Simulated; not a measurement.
The system is LaNi2As2.

```
La As Ni
1.0
    -2.05534    2.05534    5.01821
     2.05534   -2.05534    5.01821
     2.05534    2.05534   -5.01821
La As Ni
1 2 2
Direct
  0.00000 0.00000 0.00000
  0.36184 0.36184 0.00000
  0.63816 0.63816 0.00000
  0.75000 0.25000 0.50000
  0.25000 0.75000 0.50000
```

The cell is a database's computed one.

* Program: an electronic-structure code
* Task: single point
* Functional: PBE
* Potentials or basis: built-in PAW
* Cutoff: 420 eV (not typed: the program's choice for these potentials)
* k mesh: 9 × 9 × 9
* Occupations: fermi-dirac, width 0.05 eV
* Spin: collinear spin, ferromagnetic start
* Starting moments: [0.0, 0.0, 0.0, 1.0, 1.0] μB

On this cell: pressure 4.7 GPa; largest force 0.511 eV/Å; net moment 0.00 μB per cell; band gap on the k mesh none (metal or under the smearing width).

The same run follows on a disturbed copy (atoms moved at random, drawn with an rms of 0.05 Å):

```xyz
5
Lattice="-2.0553 2.0553 5.0182 2.0553 -2.0553 5.0182 2.0553 2.0553 -5.0182" Properties=species:S:1:pos:R:3 pbc="T T T"
La   -0.0343    0.0186   -0.0236
As   -0.0441   -0.0200    3.6379
As   -0.0259    0.0076    6.4236
Ni   -0.0588    2.0358    2.5226
Ni    2.0651    0.0404    2.5189
```

Task: What does the disturbed cell give?

Result: The energy (extrapolated to zero smearing) moves by +5.7 meV/atom; pressure 5.1 GPa; largest force 0.756 eV/Å; net moment 0.00 μB per cell; band gap on the k mesh none (metal or under the smearing width).

Forces on the atoms (eV/Å):
```
La   0.001 -0.115  0.211
As   0.451  0.053  0.555
As  -0.312  0.275 -0.632
Ni   0.224 -0.031 -0.065
Ni  -0.364 -0.183 -0.069
```

Stress tensor (GPa, compression positive):
```
 5.28  0.04  1.00
 0.04  5.25 -0.44
 1.00 -0.44  4.72
```

Caveats: the starting moments weren't kept.

Of two timed runs behind this (PBE single point; inputs of 5 atoms), the shorter took 33 s of wall time and the longer 5.3 min, on 2 threads of Arm Neoverse V1. Launch command: `dft run input.yaml --threads 2 --pin off --max-ram 5120MiB --backend cpu --events-out ev --progress --plain --runs-dir out`. The hosts were shared, so the times are rough. The program was a development build.
